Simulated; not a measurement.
# GdNi (Cmcm): a series of runs

The runs below take GdNi through single point, with PBE.

All numbers are computed with an electronic-structure code; they aren't measurements. Logs are shortened: lines on timing, memory, paths and dates and some standing lists are left out, and cuts for length are marked.

## Step 1: Starting point

Symmetry: Cmcm, No. 63, orthorhombic system. Conventional cell: a = 3.778 Å, b = 10.365 Å, c = 4.221 Å, α = 90.00°, β = 90.00°, γ = 90.00°. Gd (site symmetry m2m) has 7 Ni at 2.90 to 2.99 Å as nearest neighbours. Ni (site symmetry m2m) has 2 Ni at 2.58 Å and 6 Gd at 2.90 to 2.92 Å as nearest neighbours.

## Step 2: Single point, PBE, collinear spin, ferromagnetic start

Contents of input.yaml:

```yaml
crystal:
  lattice:
    - [1.889, -5.1825, 0.0]
    - [1.889, 5.1825, 0.0]
    - [0.0, 0.0, 4.221]
  atoms:
    - { symbol: Gd, position: [0.14, 0.86, 0.75], spin: 7.0 }
    - { symbol: Gd, position: [0.86, 0.14, 0.25], spin: 7.0 }
    - { symbol: Ni, position: [0.428, 0.572, 0.75], spin: 1.0 }
    - { symbol: Ni, position: [0.572, 0.428, 0.25], spin: 1.0 }
hamiltonian:
  xc: pbe
  pseudopotentials: { kind: paw }
magnetization:
  spin_polarized: true
kpoints:
  mp_grid: { grid: [8, 8, 6] }
scf:
  occupations: { method: gaussian, width: 0.017 }
output:
  forces: true
  stress: true
  eigenvalues: true
  write_density: true
  write_potential: true
  elf: true
  volumetric_format: npy
```

Potentials or basis: built-in PAW.

Command:

```sh
$ dft run input.yaml --threads 2 --pin off --max-ram 5632MiB --backend cpu --events-out ev --progress --plain --runs-dir out
```

What it wrote:

```text
Warning: RAYON_NUM_THREADS=2 ignored (pool sized by the plan → 2); use --threads N
Engine: dft, aarch64-unknown-linux-gnu
Pseudopotentials: kind: paw
Pseudopotential: Gd, paw, valence charge 18, recommended cutoff 420 eV (normal), Gd.paw
Pseudopotential: Ni, paw, valence charge 18, recommended cutoff 420 eV (normal), Ni.paw
Functional definition: PBE
  parameter kappa = 0.804
  parameter beta = 0.06672455060314922
  exchange = pbe_x(kappa = kappa, mu = beta*pi^2/3)
  correlation = pbe_c(beta = beta)
Crystal: 4 atoms, lattice volume = 82.645 Å³
Basis set: ecut = 420 eV, 1637 PW (Γ), exchange–correlation on 80×80×60 points (8 copies of the dense FFT grid, shifted against one another)
Bands: 53, of which v1, the nominal top of the filled ones, is band 36 counted from 1 (35 counted from 0)
Symmetry: 8 space group operations
Space group: Cmcm (ITA 63), of the structure as read, at distance tolerance 4.4e-5 Å
Magnetic group: BNS 63.457 (UNI 555), of the structure as read, at distance tolerance 4.4e-5 Å
k-points: 84 of 384
Non-local potential: Gd, projectors of the file, l = 0: 3, l = 1: 2, l = 2: 2, l = 3: 3
Non-local potential: Ni, projectors of the file, l = 0: 3, l = 1: 2, l = 2: 3, l = 3: 1
PAW form: soft (Blöchl's): semilocal exchange-correlation on the pseudo side does not see the compensation charge
PAW one-centre angular grid: Gd, 590 points (default); XC on 64 Gauss nodes
PAW one-centre angular grid: Ni, 590 points (default); XC on 64 Gauss nodes
Initial density: superposition of atomic densities (chi_scale 0.1, normalization cell)
Starting moments: Σ|m| = 16 μB on 4 of 4 sites
Initial wavefunctions: pseudopotential atomic-orbital guess
Functional: x = pbe(κ = 0.804, μ = 0.2195149727645171), c = pbe(β = 0.06672455060314922)
SCF iter   1: F=—  HF=-30342.174520 eV  |F-HF|=—  |Δ(HF+E_count)|=         —  Δρ=7.51e-2 (↑4.87e-2 ↓7.51e-2)  dr2=2.83e0  dr2_m=2.70e0  M=14.509 μB ∫|m|=14.509 μB  β_m=0.30  ethr=3.10e-3  ⟨swp⟩=5.9  Hψ=28909  notcnv=0  defer=1
Mixer restart at iter 1: flushing history
preconditioner: auto → Kerker (q_TF=auto, 2.666 Å⁻¹)  [metal: Δε(μ)=0.009 eV  Ē_g=9.071 eV  σ=0.017 eV  W_gap=0.29  n_scr=26 (ndim 8)  ℏωp=29.5 eV  f_vac=0.000  D(μ)=4.52/eV (n_scr^D=40)]
spin=Collinear: Kerker preconditioning applied to the charge; magnetization (m = ρ↑ − ρ↓) channel mixes plain (no charge-response kernel on spin).
SCF iter   2: F=—  HF=-30343.540249 eV  |F-HF|=—  |Δ(HF+E_count)|=    1.37e0  Δρ=6.64e-2 (↑3.38e-2 ↓6.64e-2)  dr2=2.83e0  dr2_m=1.79e0  M=14.395 μB ∫|m|=14.395 μB  β_m=0.49  ethr=3.10e-3  ⟨swp⟩=2.3  Hψ=12517  notcnv=0  defer=758
SCF iter   3: F=—  HF=-30346.111799 eV  |F-HF|=—  |Δ(HF+E_count)|=    2.57e0  Δρ=3.43e-2 (↑3.43e-2 ↓2.40e-2)  dr2=1.36e0  dr2_m=4.78e-2  M=14.347 μB ∫|m|=14.366 μB  β_m=0.50  ethr=3.10e-3  ⟨swp⟩=3.4  Hψ=19449  notcnv=0  defer=755
SCF iter   4: F=—  HF=-30345.480589 eV  |F-HF|=—  |Δ(HF+E_count)|=   6.31e-1  Δρ=1.39e-2 (↑1.39e-2 ↓5.96e-3)  dr2=5.56e-1  dr2_m=2.99e-2  M=14.341 μB ∫|m|=14.484 μB  β_m=0.53  ethr=1.88e-3  ⟨swp⟩=3.4  Hψ=18652  notcnv=0  defer=772
SCF iter   5: F=—  HF=-30345.468677 eV  |F-HF|=—  |Δ(HF+E_count)|=   1.19e-2  Δρ=5.81e-3 (↑5.81e-3 ↓5.48e-3)  dr2=6.94e-2  dr2_m=1.56e-3  M=14.401 μB ∫|m|=14.533 μB  β_m=0.55  ethr=7.72e-4  ⟨swp⟩=2.0  Hψ=11320  notcnv=0  defer=767
SCF iter   6: F=—  HF=-30345.503841 eV  |F-HF|=—  |Δ(HF+E_count)|=   3.52e-2  Δρ=7.53e-3 (↑7.53e-3 ↓4.93e-3)  dr2=7.29e-2  dr2_m=1.61e-3  M=14.441 μB ∫|m|=14.580 μB  β_m=0.77  ethr=9.64e-5  ⟨swp⟩=2.7  Hψ=16562  notcnv=0  defer=769
SCF iter   7: F=—  HF=-30345.522800 eV  |F-HF|=—  |Δ(HF+E_count)|=   1.90e-2  Δρ=4.05e-3 (↑2.29e-3 ↓4.05e-3)  dr2=2.35e-2  dr2_m=9.59e-4  M=14.458 μB ∫|m|=14.629 μB  β_m=0.89  ethr=9.64e-5  ⟨swp⟩=2.5  Hψ=13461  notcnv=0  defer=769
SCF iter   8: F=—  HF=-30345.529432 eV  |F-HF|=—  |Δ(HF+E_count)|=   6.63e-3  Δρ=8.78e-4 (↑8.35e-4 ↓8.78e-4)  dr2=2.03e-3  dr2_m=3.38e-6  M=14.468 μB ∫|m|=14.624 μB  β_m=0.94  ethr=3.26e-5  ⟨swp⟩=2.9  Hψ=14545  notcnv=0  defer=773
SCF iter   9: F=—  HF=-30345.529399 eV  |F-HF|=—  |Δ(HF+E_count)|=   3.25e-5  Δρ=1.29e-4 (↑6.52e-5 ↓1.29e-4)  dr2=2.12e-5  dr2_m=2.89e-6  M=14.475 μB ∫|m|=14.634 μB  β_m=0.97  ethr=2.82e-6  ⟨swp⟩=2.0  Hψ=14192  notcnv=0  defer=773
SCF iter  10: F=—  HF=-30345.529402 eV  |F-HF|=—  |Δ(HF+E_count)|=   2.49e-6  Δρ=4.80e-5 (↑4.80e-5 ↓2.32e-5)  dr2=3.07e-6  dr2_m=3.92e-7  M=14.478 μB ∫|m|=14.639 μB  β_m=0.99  ethr=2.94e-8  ⟨swp⟩=2.0  Hψ=14308  notcnv=0  defer=773
SCF iter  11: F=—  HF=-30345.529403 eV  |F-HF|=—  |Δ(HF+E_count)|=   1.08e-6  Δρ=2.32e-5 (↑2.32e-5 ↓1.10e-5)  dr2=5.94e-7  dr2_m=1.09e-7  M=14.479 μB ∫|m|=14.640 μB  β_m=0.99  ethr=4.26e-9  ⟨swp⟩=2.1  Hψ=12464  notcnv=0  defer=773
SCF iter  12: F=—  HF=-30345.529403 eV  |F-HF|=—  |Δ(HF+E_count)|=   2.73e-7  Δρ=1.97e-5 (↑1.21e-5 ↓1.97e-5)  dr2=5.33e-7  dr2_m=2.12e-8  M=14.480 μB ∫|m|=14.641 μB  β_m=0.82  ethr=8.25e-10  ⟨swp⟩=2.0  Hψ=14708  notcnv=0  defer=773
SCF iter  13: F=—  HF=-30345.529403 eV  |F-HF|=—  |Δ(HF+E_count)|=   6.13e-8  Δρ=4.42e-6 (↑4.42e-6 ↓1.64e-6)  dr2=2.17e-8  dr2_m=4.50e-9  M=14.480 μB ∫|m|=14.642 μB  β_m=0.85  ethr=7.41e-10  ⟨swp⟩=2.0  Hψ=10884  notcnv=0  defer=773
SCF iter  14: F=-30345.529403 eV  HF=-30345.529403 eV  |F-HF|=1.12e-8  |Δ(HF+E_count)|=   5.73e-9  Δρ=2.70e-6 (↑2.70e-6 ↓1.10e-6)  dr2=1.38e-8  dr2_m=7.92e-10  M=14.481 μB ∫|m|=14.642 μB  ethr=3.01e-11  ⟨swp⟩=14.8  Hψ=61965  notcnv=0
SCF 1 converged in 14 iterations: F = -30345.529403 eV  dr2 = 1.38e-8
SCF converged after 14 iterations
Magnetization: 14.4806 μB (43.2403 up, 28.7597 down)
Absolute magnetization: 14.6418 μB (∫|ρ↑−ρ↓|, with the PAW one-centre terms)
Spin contamination: 0.0535 ħ² per cell (⟨S²⟩ above its minimum at these occupations)
Per-site moments (μB) at R_I (Å): [(7.002578598488853, 1.1953108285825964), (7.002578598488853, 1.1953108285825964), (-0.02821136307649442, 1.0662902075010174), (-0.02821136307649408, 1.0662902075010174)]
Free energy (F): -30345.529403 eV
Harris-Foulkes:  -30345.529403 eV  (|F-HF|=1.12e-8)
Internal energy: -30345.528702 eV  (E = F + TS)
E sigma→0 (E₀):  -30345.529052 eV
Entropy (-TS):   -0.000701 eV (-0.175 meV/atom)
Fermi energy:    14.626566 eV
--- Per-component energies (eV) ---
  E_band       = -657.695531
  E_kinetic    = 1376.109048
  E_local      = -12520.869057  (includes V_loc(G=0)·N_el)
  E_nonlocal   = 1854.307576
  E_hartree    = 5314.062048
  E_xc         = -636.231424
  E_vxc        = -724.571885  (∫ρ·V_xc dr)
  E_paw        = -16164.653248  (= ΣΔE_a)
  E_vpaw       = -1270.807260  (= ΣTr[D̂ρ^β])
  E_aug_tail   = 0.001012  (compensation charges beyond the density's cutoff)
  E_ewald      = -9568.254655
  E_smearing   = -0.000701  (= −TS)
  E_closure    = -0.000000  (closes the sum)
  Σ components = -30345.529403   (vs F -30345.529403, Δ=0.00e0)
--- Forces (eV/Å), atoms counted from 1 ---
  atom   1  Gd     0.00000000     0.12320335     0.00000000
  atom   2  Gd     0.00000000    -0.12320335     0.00000000
  atom   3  Ni     0.00000000    -0.02392898     0.00000000
  atom   4  Ni     0.00000000     0.02392898     0.00000000
  max |Σ_I F_I| component: 2.43e-17 eV/Å
--- Stress (GPa, compression-positive) ---
        0.095146       0.000000       0.000000
        0.000000      -0.206976       0.000000
        0.000000       0.000000      -0.376924
  P = ⅓ Tr σ = -0.1629 GPa (-1.629 kbar)
--- Band table (eV; the first three rows and the last of 168) ---
  k-point 0 ↑: bands = ["-88.2836", "-88.2768", "-48.7138", "-48.7015", "-48.6805", "-48.6790", "-48.6719", "-48.6650", "-30.2470", "-30.1861", "-7.9435", "-7.7801", "-7.5870", "-7.4911", "-7.4834", "-7.4621", "8.2548", "10.1907", "10.1959", "10.2070", "10.2159", "10.2227", "10.2362", "10.2470", "10.2519", "10.2690", "10.2746", "10.2852", "10.2927", "10.2931", "10.3038", "11.3273", "11.7486", "12.0543", "12.1202", "12.4322", "12.8812", "13.1778", "13.2842", "13.2950", "13.3817", "13.5483", "15.4294", "15.5138", "15.5840", "16.4291", "16.6591", "16.9361", "17.7491", "18.1710", "19.0275", "19.4086", "19.8140"]
  k-point 1 ↑: bands = ["-88.2831", "-88.2773", "-48.7136", "-48.7029", "-48.6788", "-48.6786", "-48.6724", "-48.6655", "-30.2422", "-30.1894", "-7.9109", "-7.7853", "-7.5798", "-7.5284", "-7.4968", "-7.4924", "8.5797", "10.1900", "10.1949", "10.2033", "10.2164", "10.2297", "10.2354", "10.2460", "10.2551", "10.2668", "10.2855", "10.2895", "10.2921", "10.2953", "10.3000", "11.4043", "11.6674", "12.1750", "12.4739", "12.4866", "12.7773", "12.9895", "13.2552", "13.3764", "13.4494", "13.5394", "14.9929", "15.5159", "15.5837", "15.9906", "16.2755", "16.7520", "17.5611", "18.8920", "19.0141", "19.2901", "20.1192"]
  k-point 2 ↑: bands = ["-88.2819", "-88.2785", "-48.7126", "-48.7063", "-48.6773", "-48.6748", "-48.6737", "-48.6672", "-30.2297", "-30.1992", "-7.8238", "-7.7824", "-7.6296", "-7.5757", "-7.5608", "-7.5128", "9.4575", "10.1808", "10.1955", "10.2190", "10.2204", "10.2262", "10.2409", "10.2620", "10.2630", "10.2665", "10.2686", "10.2821", "10.2864", "10.3154", "10.3191", "11.4119", "11.6822", "12.3228", "12.5463", "12.6389", "12.7178", "12.8315", "13.1938", "13.4910", "13.5442", "13.9165", "14.0036", "15.3612", "15.4715", "15.6442", "15.8001", "16.1848", "17.7655", "18.8259", "19.3940", "19.6495", "20.7763"]
  k-point 83 ↓: bands = ["-88.3291", "-88.3291", "-48.7627", "-48.7627", "-48.7224", "-48.7224", "-48.7150", "-48.7150", "-27.1149", "-27.1149", "-5.7886", "-5.7886", "-5.2421", "-5.2421", "-5.1461", "-5.1461", "11.6191", "11.6191", "12.2939", "12.2939", "12.5230", "12.5230", "12.5748", "12.5748", "13.0524", "13.0524", "13.2669", "13.2669", "14.2910", "14.2910", "15.3813", "15.3813", "15.3895", "15.3895", "15.4638", "15.4638", "15.4652", "15.4652", "15.5387", "15.5387", "15.6133", "15.6133", "15.6163", "15.6163", "17.1661", "17.1661", "17.4577", "17.4577", "19.0573", "19.0573", "19.2137", "19.2137", "20.7783"]
```

It took 48 s on 2 threads of Arm Neoverse V1, shared host; peak memory 0.81 GiB.

What came out:

- Free energy: -30345.5294 eV
- Pressure: -0.2 GPa
- Largest force: 0.123 eV/Å
- Band gap on the k mesh: none (metal or under the smearing width)
- Net moment: 14.48 μB per cell
- Absolute moment: 14.64 μB per cell
- Site moments: Gd +7.00; Ni -0.03 μB

Forces in eV/Å, atoms in the order of the input:
```
Gd   0.000  0.123  0.000
Gd   0.000 -0.123  0.000
Ni   0.000 -0.024  0.000
Ni   0.000  0.024  0.000
```

Caveat: spin-orbit coupling is left out, which moves the levels of the heavy elements; without U or exact exchange the f levels are misplaced, which can close gaps and shift moments and volumes. The state reached can hang on the start; a lower one may exist.

## Step 3: Single point, PBE, collinear spin, ferromagnetic start

Edit input.yaml of step 2 so:

```diff
@@ -18,3 +18,3 @@
 scf:
-  occupations: { method: gaussian, width: 0.017 }
+  occupations: { method: gaussian, width: 0.018 }
 output:
@@ -23,5 +23 @@
   eigenvalues: true
-  write_density: true
-  write_potential: true
-  elf: true
-  volumetric_format: npy
```

Potentials or basis: built-in PAW.

Command:

```sh
$ dft run input.yaml --threads 2 --pin off --max-ram 5632MiB --backend cpu --events-out ev --progress --plain --runs-dir out
```

It took 41 s on 2 threads of Arm Neoverse V1, shared host; peak memory 0.82 GiB.

The run converged. Its results:

| Item | Value |
| --- | --- |
| Free energy | -30345.5294 eV |
| Pressure | -0.2 GPa |
| Largest force | 0.123 eV/Å |
| Band gap on the k mesh | none (metal or under the smearing width) |
| Net moment | 14.48 μB per cell |
| Absolute moment | 14.64 μB per cell |
| Site moments | Gd +7.00; Ni -0.03 μB |

Forces on the atoms (eV/Å):
```
Gd   0.000  0.123  0.000
Gd   0.000 -0.123  0.000
Ni   0.000 -0.024  0.000
Ni   0.000  0.024  0.000
```

Stress tensor (GPa, compression positive):
```
 0.10  0.00  0.00
 0.00 -0.21  0.00
 0.00  0.00 -0.38
```

Levels at points of the mesh, in eV from the Fermi level:
Spin up:
| k point | band 40 | band 41 | band 42 | band 43 | band 44 | band 45 | band 46 | band 47 |
| --- | --- | --- | --- | --- | --- | --- | --- | --- |
| (0.00, 0.00, 0.00) | -1.33 | -1.24 | -1.08 | 0.80 | 0.89 | 0.96 | 1.80 | 2.03 |
| (0.00, 0.00, -0.50) | -1.29 | -1.12 | -1.12 | 0.29 | 0.29 | 0.92 | 0.92 | 1.01 |
| (0.00, -0.50, 0.00) | -1.22 | -1.12 | -1.09 | -0.53 | -0.40 | 0.37 | 0.59 | 1.52 |
| (0.00, -0.50, -0.50) | -1.32 | -1.05 | -1.05 | 0.11 | 0.11 | 0.52 | 0.52 | 0.90 |
| (-0.50, -0.50, 0.00) | -1.34 | -1.29 | -1.19 | 0.28 | 0.80 | 0.94 | 1.97 | 2.20 |
| (-0.50, -0.50, -0.50) | -1.68 | -1.32 | -1.32 | -0.39 | -0.39 | 1.83 | 1.83 | 2.00 |
Spin down:
```csv
k point,band 26,band 27,band 28,band 29,band 30,band 31,band 32,band 33
"(0.00, 0.00, 0.00)",-1.30,-1.24,-1.24,0.52,0.62,0.66,0.75,0.82
"(0.00, 0.00, -0.50)",-1.36,-1.13,-1.13,0.39,0.39,0.73,0.73,0.82
"(0.00, -0.50, 0.00)",-1.21,-1.18,-1.16,-0.27,0.05,0.13,0.50,0.75
"(0.00, -0.50, -0.50)",-1.34,-1.04,-1.04,0.34,0.34,0.58,0.58,0.81
"(-0.50, -0.50, 0.00)",-1.36,-1.33,-1.26,0.47,0.54,0.60,0.74,0.74
"(-0.50, -0.50, -0.50)",-1.57,-1.36,-1.36,-0.34,-0.34,0.75,0.75,0.76
```

Caveat: spin-orbit coupling is left out, which moves the levels of the heavy elements; without U or exact exchange the f levels are misplaced, which can close gaps and shift moments and volumes. The state reached can hang on the start; a lower one may exist.

(Part 1 of 2 ends here.)
